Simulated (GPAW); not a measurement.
# HfS2 (P-3m1) in GPAW: a series of runs

One crystal, HfS2, is run at these levels: PBE, M06-L, LDA; tasks: band structure.

Program: GPAW 26.7.0. These are calculated values, not measurements. Logs are shortened: lines on timing, memory, paths and dates and some standing lists are left out, and cuts for length are marked. The log counts tension as positive stress, the text compression.

**Experimental background.**

From “Stress-Tuned Optical Transitions in Layered 1T-MX2 (M= Hf, Zr, Sn; X= S, Se) Crystals”, 2022, arxiv:2210.12074, for a bulk crystal of HfS2: band gap 1.96 eV (indirect).

“Stress-Tuned Optical Transitions in Layered 1T-MX2 (M=Hf, Zr, Sn; X=S, Se) Crystals”, 2022, pmc:9565717 quotes, for a bulk crystal of HfS2: band gap 1.96 eV (indirect).

The runs below are set against these values where they give the same quantity.

## 1. The crystal as given

It takes space group P-3m1 (No. 164, trigonal). Conventional cell: a = 3.640 Å, b = 3.640 Å, c = 6.056 Å, α = 90.00°, β = 90.00°, γ = 120.00°. Around Hf (site symmetry -3m) lie 6 S at 2.54 Å. Around S (site symmetry 3m) lie 3 Hf at 2.54 Å.

The cell is a database's computed one.

## 2. Band structure, PBE

Contents of run.py:

```python
from ase.dft.bandgap import bandgap
from ase.io import read, write
from gpaw import GPAW

atoms = read('POSCAR')

calc = GPAW(mode='fd',
            h=0.2,
            xc='PBE',
            kpts={'size': (6, 6, 3), 'gamma': True},
            occupations={'name': 'fermi-dirac', 'width': 0.05},
            nbands=24,
            convergence={'density': 1e-05, 'energy': 1e-05},
            maxiter=150,
            txt='gpaw.txt')
atoms.calc = calc
energy = atoms.get_potential_energy()
forces = atoms.get_forces()
calc.write('gs.gpw')
write('result.traj', atoms)
print(f'Energy: {energy:.6f} eV')
print('Forces (eV/A):')
print(forces.round(4))
print('Fermi level:', round(calc.get_fermi_level(), 4), 'eV')
print(f'Gap: {bandgap(calc)[0]:.4f} eV, direct: {bandgap(calc, direct=True)[0]:.4f} eV')

path = atoms.cell.bandpath('GMKGALHA,LM,KH', npoints=80, eps=1e-4)
bs_calc = calc.fixed_density(kpts=path, symmetry='off', nbands=38,
                             convergence={'bands': 'CBM+6.0', 'eigenstates': 1e-6}, txt='bands.txt')
bs = bs_calc.band_structure()
bs.write('bs.json')
print(f'Gap on the path: {bandgap(bs_calc)[0]:.4f} eV')
```

Contents of POSCAR:

```
HfS2
1.0
    3.6396641800      0.0000000000      0.0000000000
   -1.8198320900      3.1520416411      0.0000000000
    0.0000000000      0.0000000000      6.0555624700
Hf S
1 2
Direct
    0.0000000000      0.0000000000      0.0000000000
    0.3333333333      0.6666666667      0.2360479500
    0.6666666667      0.3333333333      0.7639520500
```

Potentials or basis: GPAW PAW data sets (gpaw-data 1.2.1), fd.

Started as:

```
$ OMP_NUM_THREADS=1 python run.py
```

gpaw.txt:

```text
__  _  _
 | _ |_)|_||  |
 |__||  | ||/\| - 26.7.0

Input parameters:
  mode=FD(),
  convergence={'density': 1e-05, 'energy': 1e-05},
  h=0.2,
  kpts=MonkhorstPack(size=(6, 6, 3), gamma=True),
  maxiter=150,
  nbands=24,
  occupations=Occupations(name='fermi-dirac', width=0.05),
  xc=XC(name='PBE')

Diagonalizing LCAO Hamiltonian
Converting LCAO to fd mode

            S

        S

       Hf

Atoms  # Å, Bohr magnetons
|   | symbol |         x |        y |        z |    initial magnetic moments |
|---|--------|-----------|----------|----------|-----------------------------|
| 0 |     Hf |  0.000000 | 0.000000 | 0.000000 | ( 0.0000,  0.0000,  0.0000) |
| 1 |      S | -0.000000 | 2.101361 | 1.429403 | ( 0.0000,  0.0000,  0.0000) |
| 2 |      S |  1.819832 | 1.050681 | 4.626159 | ( 0.0000,  0.0000,  0.0000) |

Unit cell  # Å
| periodic |         x |        y |        z |  lengths |     angles |
|----------|-----------|----------|----------|----------|------------|
|      yes |  3.639664 | 0.000000 | 0.000000 | 3.639664 |  90.000000 |
|      yes | -1.819832 | 3.152042 | 0.000000 | 3.639664 |  90.000000 |
|      yes |  0.000000 | 0.000000 | 6.055562 | 6.055562 | 120.000000 |

Number of symmetries: 12
Symmetry operations  # r_c * U_cc + t_c -> r_c
|    | kind |            matrix            |
|----|------|------------------------------|
|  0 |  σ   |  1, 1, 0,  0,-1, 0,  0, 0, 1 |
|  1 |  S6  |  1, 1, 0, -1, 0, 0,  0, 0,-1 |
|  2 |  E   |  1, 0, 0,  0, 1, 0,  0, 0, 1 |
|  3 |  C2  |  1, 0, 0, -1,-1, 0,  0, 0,-1 |
|  4 |  C2  |  0, 1, 0,  1, 0, 0,  0, 0,-1 |
|  5 |  C3  |  0, 1, 0, -1,-1, 0,  0, 0, 1 |
|  6 |  S6  |  0,-1, 0,  1, 1, 0,  0, 0,-1 |
|  7 |  σ   |  0,-1, 0, -1, 0, 0,  0, 0, 1 |
|  8 |  σ   | -1, 0, 0,  1, 1, 0,  0, 0, 1 |
|  9 |  i   | -1, 0, 0,  0,-1, 0,  0, 0,-1 |
| 10 |  C3  | -1,-1, 0,  1, 0, 0,  0, 0, 1 |
| 11 |  C2  | -1,-1, 0,  0, 1, 0,  0, 0,-1 |

BZ-sampling:
  Number of BZ points: 108
  Number of IBZ points: 17

  Monkhorst-Pack size: [6, 6, 3]
  Monkhorst-Pack shift: [0.08333333333333333, 0.08333333333333333, 0.0]

K-points  # in reciprocal-cell coordinates
|     |                                coordinates |     weight |
|-----|--------------------------------------------|------------|
|   0 | (  0.00000000,   0.00000000,   0.00000000) | 0.00925926 |
|   1 | (  0.00000000,   0.00000000,   0.33333333) | 0.01851852 |
|   2 | (  0.16666667,   0.00000000,  -0.33333333) | 0.05555556 |
|   3 | (  0.16666667,   0.00000000,   0.00000000) | 0.05555556 |
|   4 | (  0.16666667,   0.00000000,   0.33333333) | 0.05555556 |
|   5 | (  0.33333333,  -0.16666667,   0.00000000) | 0.05555556 |
|   6 | (  0.33333333,  -0.16666667,   0.33333333) | 0.11111111 |
|   7 | (  0.33333333,   0.00000000,  -0.33333333) | 0.05555556 |
|   8 | (  0.33333333,   0.00000000,   0.00000000) | 0.05555556 |
|   9 | (  0.33333333,   0.00000000,   0.33333333) | 0.05555556 |
| ... |                                            |            |
|  16 | (  0.50000000,   0.50000000,   0.33333333) | 0.05555556 |

Uniform wave function grid shape: (np.int64(16), np.int64(16), np.int64(32))
Spin-components: 1 (collinear spins)
Bands:           24
Projectors:      16
Spin-degeneracy: 2
Datatype:        complex128

Parallelization:
  kpt:    1
  domain: 1
  band:   1

Density:
  Valence electrons: 24.0
  Components: 1
  Grid points: [16 16 32]
  Charge: 0.0  # |e|

Potential:
  Grid points: [16 16 32]

species:
  Hf:
    name:    Hafnium
    Z:       72.0
    valence: 12
    core:    60
    charge:  0.0  # [|e|]
    compensation charges:
      type: gauss
      rc: 0.41  # [Å]
      lmax: 2
    cutoffs:
      filter: 2.36  # [Å]
      core: 4.02  # [Å]
    projectors
    | kind |    occ | energy [eV] | rcut [Å] |
    |------|--------|-------------|----------|
    |   5s |  2.000 |     -66.831 |    1.397 |
    |   6s |  2.000 |      -5.097 |    1.397 |
    |   5p |  6.000 |     -35.599 |    1.307 |
    |   6p |  0.000 |      -1.401 |    1.307 |
    |   5d |  2.000 |      -2.699 |    1.334 |
    |    d |        |      24.513 |    1.334 |

    Using partial waves for Hf as LCAO basis

  S:
    name:    Sulfur
    Z:       16.0
    valence: 6
    core:    10
    charge:  0.0  # [|e|]
    compensation charges:
      type: gauss
      rc: 0.24  # [Å]
      lmax: 2
    cutoffs:
      filter: 1.77  # [Å]
      core: 1.66  # [Å]
    projectors
    | kind |    occ | energy [eV] | rcut [Å] |
    |------|--------|-------------|----------|
    |   3s |  2.000 |     -17.254 |    0.974 |
    |   3p |  4.000 |      -7.008 |    0.979 |
    |    s |        |       9.957 |    0.974 |
    |    p |        |      20.203 |    0.979 |
    |    d |        |       0.000 |    0.900 |

    Using partial waves for S as LCAO basis

Reference energy: -431601.355070  # eV

eigensolver:
  PPCG
  Converge bands: occupied
  niter=2

density mixing:
  MSR1-Mixer
  Pratt-step length: 0.05
  Maximum mixing coefficient: 0.75
  Old densities: 10
  SVD Regularization: 0.005
  Good broyden scale: 1.0
  Trust region scale: 1.0
  Backstep threshold: 4.0
  History deletion threshold: 6.0
  Fourier metric: weight=20.0, sigma=0.015

occupation numbers:
  Fermi-Dirac:
    width: 0.0500  # eV

FastPoissonSolver using
    Stencil: 8*3+1=25 point O(h^6) finite-difference Laplacian
    FFT axes: [np.int64(0), np.int64(1), np.int64(2)]
    FST axes: []

xc functional:
  name: PBE with 2 nearest neighbor stencil
interpolation: tri-quintic # 5. degree polynomial

convergence criteria:
- Maximum integral of absolute [dens]ity change: 1e-05 electrons / valence electron
- Maximum [total energy] change in last 3 cyles: 1e-05 eV / valence electron
- Maximum integral of absolute [eigenst]ate change: 4e-08 eV^2 / valence electron
maximum number of iterations: 150

SCF iterations
|iter     | |      energy | eigst |  dens |
|---------|-|-------------|-------|-------|
|iter:   1| |  -21.063140 | +0.41 |       |
|iter:   2| |  -20.922511 | -0.69 | -1.01 |
|iter:   3| |  -20.357531 | -0.63 | -1.06 |
|iter:   4| |  -20.295646 | -1.42 | -1.48 |
|iter:   5| |  -20.293667 | -2.36 | -1.77 |
|iter:   6| |  -20.294559 | -2.81 | -2.07 |
|iter:   7| |  -20.294604 | -3.86 | -3.22 |
|iter:   8| |  -20.294611c| -4.74 | -3.68 |
|iter:   9| |  -20.294612c| -5.55 | -4.21 |
|iter:  10| |  -20.294612c| -6.33 | -4.89 |
|iter:  11| |  -20.294612c| -7.11 | -5.22c|
|iter:  12| |  -20.294612c| -7.61c| -5.62c|

Converged in 12 steps
Energy contributions relative to reference atoms: (reference = -431601.355070)

Energy contributions:
  Kinetic:          22.278468
  Coulomb:         -24.807735
  Zero:              0.051899
  External:          0.000000
  Xc:              -17.817244
  Entropy:          -0.000001
  Spinorbit:         0.000000
  ----------------------------
  Free energy:     -20.294613
  Extrapolated:    -20.294612

dipole moment: (-6.613423, -11.454785, -22.006425)  # |e|*Ang

Fermi level: 5.424
Eigenvalues  # (at kpt = [0.000, 0.000, 0.000])
| band index |      eig [eV] | occ [0-2] |
|------------|---------------|-----------|
|          0 |       -57.055 |     2.000 |
|        ... |               |           |
|          4 |        -8.169 |     2.000 |
|          5 |        -6.526 |     2.000 |
|          6 |         0.290 |     2.000 |
|          7 |         2.073 |     2.000 |
|          8 |         2.074 |     2.000 |
|          9 |         4.758 |     2.000 |
[... 8 lines left out ...]
|         18 |        10.716 |     0.000 |
|         19 |        14.410 |     0.000 |
|        ... |               |           |
|         23 |        19.021 |     0.000 |

Gap: 1.275 eV
Transition (v -> c):
  (s=0, k=0, n=11, [0.00, 0.00, 0.00]) -> (s=0, k=16, n=12, [0.50, 0.50, 0.33])
Direct/indirect transitions are different
Direct gap: 1.972 eV
Transition at: (s=0, k=7, n=11, [0.33, 0.00, -0.33])

Forces  # eV/Ang
|        x |        y |        z |
|----------|----------|----------|
| -0.00000 |  0.00000 |  0.00000 |  # Hf   0
|  0.00000 |  0.00000 |  0.13755 |  # S    1
|  0.00000 | -0.00000 | -0.13755 |  # S    2

# Writing to gs.gpw (mode='')
```

stdout:

```text
Energy: -20.294612 eV
Forces (eV/A):
[[-0.      0.      0.    ]
 [ 0.      0.      0.1375]
 [ 0.     -0.     -0.1375]]
Fermi level: 5.4239 eV
Gap: 1.2750 eV, direct: 1.9723 eV
Gap on the path: 1.1848 eV
```

bands.txt:

```text
Diagonalizing LCAO Hamiltonian
Converting LCAO to fd mode
convergence criteria:
- Maximum integral of absolute [eigenst]ate change: 1e-06 eV^2 / valence electron
maximum number of iterations: 150

SCF iterations
|iter     | |      energy | eigst |  dens |
|---------|-|-------------|-------|-------|
|iter:   1| |             | +1.27 |       |
[... 91 lines left out ...]
         [0.5       , 0.        , 0.        ],
         [0.33333333, 0.33333333, 0.        ],
         [0.33333333, 0.33333333, 0.08333333],
         [0.33333333, 0.33333333, 0.16666667],
         [0.33333333, 0.33333333, 0.25      ],
         [0.33333333, 0.33333333, 0.33333333],
         [0.33333333, 0.33333333, 0.41666667],
         [0.33333333, 0.33333333, 0.5       ]])),
  maxiter=150,
  nbands=38,
  occupations=Occupations(name='fermi-dirac', width=0.05),
  symmetry=Symmetry(point_group=False, time_reversal=False),
  xc=XC(name='PBE')
```

It took 3.8 min on 1 thread of Arm Neoverse V2, shared host; peak memory 0.78 GiB.

Results:

```yaml
Free_energy: -20.2946 eV
Largest_force: 0.138 eV/Å
Band_gap_on_the_k_mesh: 1.28 eV, indirect (least direct gap 1.97 eV)
Band_gap_along_the_path: 1.18 eV, indirect (least direct gap 1.98 eV)
```

Forces on the atoms (eV/Å):
```
Hf   0.000  0.000  0.000
S    0.000  0.000  0.138
S    0.000  0.000 -0.138
```

Levels at the corners of the path, in eV from the valence-band top:
```tsv
point	band 8	band 9	band 10	band 11	band 12	band 13	band 14	band 15	band 16	band 17
Γ	-2.75	-2.75	-0.06	-0.04	-0.04	2.01	2.01	2.70	5.54	5.57
M	-2.85	-2.43	-2.38	-1.74	-1.24	1.33	4.04	4.06	6.37	6.45
K	-3.44	-3.44	-2.02	-2.02	-1.62	2.61	3.73	3.73	5.72	5.72
Γ	-2.75	-2.75	-0.06	-0.04	-0.04	2.01	2.01	2.70	5.54	5.57
A	-2.72	-2.72	-1.60	-0.13	-0.13	1.98	1.99	2.96	5.88	5.88
L	-3.31	-2.54	-2.26	-1.07	-0.90	1.18	4.03	4.10	5.86	6.02
H	-3.59	-3.59	-2.02	-1.75	-1.75	2.77	3.44	3.44	6.21	6.21
A	-2.72	-2.72	-1.60	-0.13	-0.13	1.98	1.99	2.96	5.88	5.88
L	-3.31	-2.54	-2.26	-1.07	-0.90	1.18	4.03	4.10	5.86	6.02
M	-2.85	-2.43	-2.38	-1.74	-1.24	1.33	4.04	4.06	6.37	6.45
K	-3.44	-3.44	-2.02	-2.02	-1.62	2.61	3.73	3.73	5.72	5.72
H	-3.59	-3.59	-2.02	-1.75	-1.75	2.77	3.44	3.44	6.21	6.21
```

Caveat: the real-space grid adds noise to forces; spin-orbit coupling is left out, which moves the levels of the heavy elements; the mesh misses the band edges, which the band path finds closer together.

(Part 1 of 2 ends here.)
